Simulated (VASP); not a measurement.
# ZrSiO4 (Zircon): single point with vdW-DF

ZrSiO4 (Zircon):

```
O Zr Si
1.0
    -3.30350    3.30350    2.99100
     3.30350   -3.30350    2.99100
     3.30350    3.30350   -2.99100
O Zr Si
8 2 2
Direct
  0.24580 0.92970 0.31610
  0.13640 0.32030 0.81610
  0.67970 0.49580 0.81610
  0.67970 0.86360 0.18390
  0.07030 0.38640 0.31610
  0.07030 0.75420 0.68390
  0.61360 0.92970 0.68390
  0.50420 0.32030 0.18390
  0.00000 0.00000 0.00000
  0.75000 0.25000 0.50000
  0.50000 0.50000 0.00000
  0.25000 0.75000 0.50000
```

```yaml
Program: VASP 6.6.1
Task: single point
Functional: vdW-DF
Potentials_or_basis: VASP PAW PBE potentials, release 64 (O, Zr_sv, Si)
Cutoff: 520 eV
k_mesh: 6 × 6 × 6
Occupations: gaussian, width 0.05 eV
Spin: no spin polarisation
Further_INCAR_settings: ALGO = Normal; EDIFF = 1.00e-06
```

```
Pressure               : 11.9 GPa
Largest force          : 0.315 eV/Å
Band gap on the k mesh : 4.82 eV, indirect (least direct gap 5.02 eV)
```

Forces on the atoms (eV/Å):
```
O    0.000 -0.307  0.068
O    0.000 -0.307 -0.068
Zr   0.000  0.000  0.000
Zr   0.000  0.000  0.000
Si   0.000  0.000  0.000
Si   0.000  0.000  0.000
O   -0.307  0.000  0.068
O    0.307  0.000  0.068
O   -0.307  0.000 -0.068
O    0.307  0.000 -0.068
O    0.000  0.307  0.068
O    0.000  0.307 -0.068
```

Stress tensor (GPa, compression positive):
```
11.06  0.00  0.00
 0.00 11.06  0.00
 0.00  0.00 13.43
```

Levels at points of the mesh, in eV from the valence-band top:
| k point | band 36 | band 37 | band 38 | band 39 | band 40 | band 41 | band 42 | band 43 | band 44 | band 45 |
| --- | --- | --- | --- | --- | --- | --- | --- | --- | --- | --- |
| (0.00, 0.00, 0.00) | -0.66 | -0.55 | -0.54 | -0.54 | 0.00 | 5.02 | 5.39 | 5.50 | 5.50 | 6.37 |
| (0.50, 0.00, 0.00) | -1.14 | -0.94 | -0.82 | -0.26 | -0.17 | 4.98 | 5.21 | 5.90 | 5.95 | 6.19 |
| (0.50, 0.50, 0.00) | -0.98 | -0.92 | -0.92 | -0.60 | -0.60 | 4.87 | 4.87 | 5.84 | 5.84 | 5.87 |
| (0.50, 0.50, 0.50) | -1.33 | -1.10 | -1.10 | -0.75 | -0.75 | 5.53 | 5.53 | 5.91 | 5.91 | 6.03 |

Run time: 3.2 min on 1 thread of Intel(R) Xeon(R) 6975P-C (Granite Rapids), on a shared host, peak memory 0.72 GiB.

Caveat: the PAW data sets were made with another functional, which shifts forces and pressure a little. A k mesh can miss the band edges.
